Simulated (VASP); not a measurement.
Input of a VASP 6.6.1 run:

Contents of INCAR:

```
PREC = Accurate ; ENCUT = 520
EDIFF = 1E-6 ; ISMEAR = 0
SIGMA = 0.1 ; LREAL = F
LASPH = T ; NELM = 100
ALGO = Fast ; ISIF = 2
LWAVE = F ; LCHARG = F
GGA = PE ; NBANDS = 45
```

KPOINTS

```
Automatic mesh
0
Gamma
  4 4 2
```

File POSCAR:

```
Al6Ru
1.0
    3.7612325272     -3.2963385999      0.0000000000
    3.7612325272      3.2963385999      0.0000000000
    0.0000000000      0.0000000000      8.9690969757
Al Ru
12 2
Direct
    0.3192845172      0.3192845172      0.0000000000
    0.6807154828      0.6807154828      0.5000000000
    0.6807154828      0.6807154828      0.0000000000
    0.3192845172      0.3192845172      0.5000000000
    0.8579512874      0.1420487126      0.0990216998
    0.1420487126      0.8579512874      0.5990216998
    0.8579512874      0.1420487126      0.4009783002
    0.1420487126      0.8579512874      0.9009783002
    0.0219943500      0.6189326183      0.2500000000
    0.9780056500      0.3810673817      0.7500000000
    0.3810673817      0.9780056500      0.2500000000
    0.6189326183      0.0219943500      0.7500000000
    0.5358793951      0.4641206049      0.2500000000
    0.4641206049      0.5358793951      0.7500000000
```

Potentials or basis: VASP PAW PBE potentials, release 64 (Al, Ru_pv).

Run with:

```console
$ cat potpaw_PBE.64/Al/POTCAR potpaw_PBE.64/Ru_pv/POTCAR > POTCAR
$ mpirun -np 1 vasp_std > vasp.out
```

Task: Predict the band gap on the k mesh.

Result: None (metal or under the smearing width).

Task: What does it give for the pressure?

Result: -0.1 GPa.

Task: Estimate the largest force.

Result: 0.016 eV/Å.

Stress tensor (GPa, compression positive):
```
-0.12  0.00  0.00
 0.00  0.00  0.00
 0.00  0.00 -0.11
```

Run time: the PBE single point behind this (14 atoms in its input) needed 72 s on one MPI rank of Intel Xeon 6975P-C (Granite Rapids). The host was shared, so the time is rough.
